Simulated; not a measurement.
PdSb: strain energy, fitted

PdSb, P6_3/mmc, a = 4.088 Å, c = 5.571 Å. The structure is a COD entry; whether it is the stable form wasn't checked. The program: PBEsol, PAW, 420 eV, Γ-centred 12×12×10 mesh on 4 atoms, Gaussian smearing 0.10 eV; no spin polarisation. Series: strain along c alone, the other axes held, atoms fixed by symmetry; x is the strain in per cent. y is the free energy over the unstrained cell, V0 = 20.157 Å³/atom.

| x (%) | y (meV/atom) |
| --- | --- |
| -3.0 | 11.52 |
| -2.0 | ? |
| -1.0 | 1.28 |
| 0.0 | 0.00 |
| 1.0 | 1.06 |
| 2.0 | 4.26 |
| 3.0 | 9.41 |

**Question.** Fit y = c2 x² + c3 x³ to the other rows, turn c2 into a modulus, and predict the missing energy.

**Answer.** Least squares on the rows shown. y = 1.161 x² − 0.03955 x³. In eV per unit strain² c2 is 11.61; this is C33 with relaxed ions (E = ½ C33 V0 ε²): 2 × 11.61 × 160.2 / (20.157) = 185 GPa. The unstrained cell keeps some stress along the strain, worth a slope of -0.08 meV/atom per %, which the form leaves out. At x = -2.0 the fit asked for gives 4.96 meV/atom. The run gave 5.06 meV/atom, so the fit is 0.10 meV/atom too low, within twice the rms miss on the fitted rows (0.06 meV/atom).

Timing: 7 of the runs behind this (PBEsol single point; inputs of 4 atoms) took 17 to 25 s of wall time each (median 18 s), on one thread of Arm Neoverse V1. Launch command: `dft run input.yaml --threads 1 --pin off --max-ram 2560MiB --backend cpu --events-out ev --progress --plain --runs-dir out`. The hosts were shared, and the program was a development build.
